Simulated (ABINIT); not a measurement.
## CaIn in ABINIT: convergence with smearing width

CaIn:

```
In Ca
1.0
     3.84337    0.00000    0.00000
     0.00000    3.84337    0.00000
     0.00000    0.00000    3.84337
In Ca
1 1
Direct
  0.50641 0.50689 0.51313
  0.00378 0.99838 0.99840
```

The cell comes from a database or a generator and needn't be the stable form of this composition.

The cell isn't the ideal one: atoms moved at random, drawn with an rms of 0.05 Å.

* Program: ABINIT 10.8.3 (patched build)
* Task: single point
* Functional: PBE
* Potentials or basis: JTH PAW PBE v2.0 sp
* Cutoff: 599 eV
* k mesh: 7 × 7 × 7
* Occupations: cold (ABINIT), width 0.272 eV
* Spin: no spin polarisation

These are the settings of the first run; the series varies smearing width, with any setting tied to it.

Hardware: 1 thread of Arm Neoverse V2 (shared host).

Question: The values tried are 0.272 eV, 0.2 eV, 0.136 eV, 0.1 eV, 0.05 eV, 0.025 eV, 0.01 eV, loosest first. From which on does the energy stay within 1 meV/atom of the tightest run that finished?

Answer: From 0.05 eV on.

| smearing width | energy less the tightest run (meV/atom) | pressure (GPa) | SCF cycles | CPU time (s) | peak memory (GiB) |
| --- | --- | --- | --- | --- | --- |
| 0.272 eV | -1.97 | 0.58 | 10 | 70 | 0.24 |
| 0.2 eV | -2.10 | 0.58 | 10 | 72 | 0.24 |
| 0.136 eV | -1.67 | 0.60 | 10 | 74 | 0.24 |
| 0.1 eV | -1.20 | 0.61 | 10 | 74 | 0.24 |
| 0.05 eV | -0.46 | 0.62 | 10 | 72 | 0.24 |
| 0.025 eV | -0.14 | 0.63 | 11 | 78 | 0.24 |
| 0.01 eV | 0.00 | 0.63 | 11 | 78 | 0.24 |

Against the tightest run, the pressure stays within 0.1 GPa from 0.272 eV on. Narrower smearing needs a denser k mesh, so at a fixed mesh the narrowest width isn't the most accurate. The tightest run that finished is the yardstick and may itself not be fully converged.

Caveat, for the tightest run too: this set keeps more shells in the core, which shifts pressures and gaps.
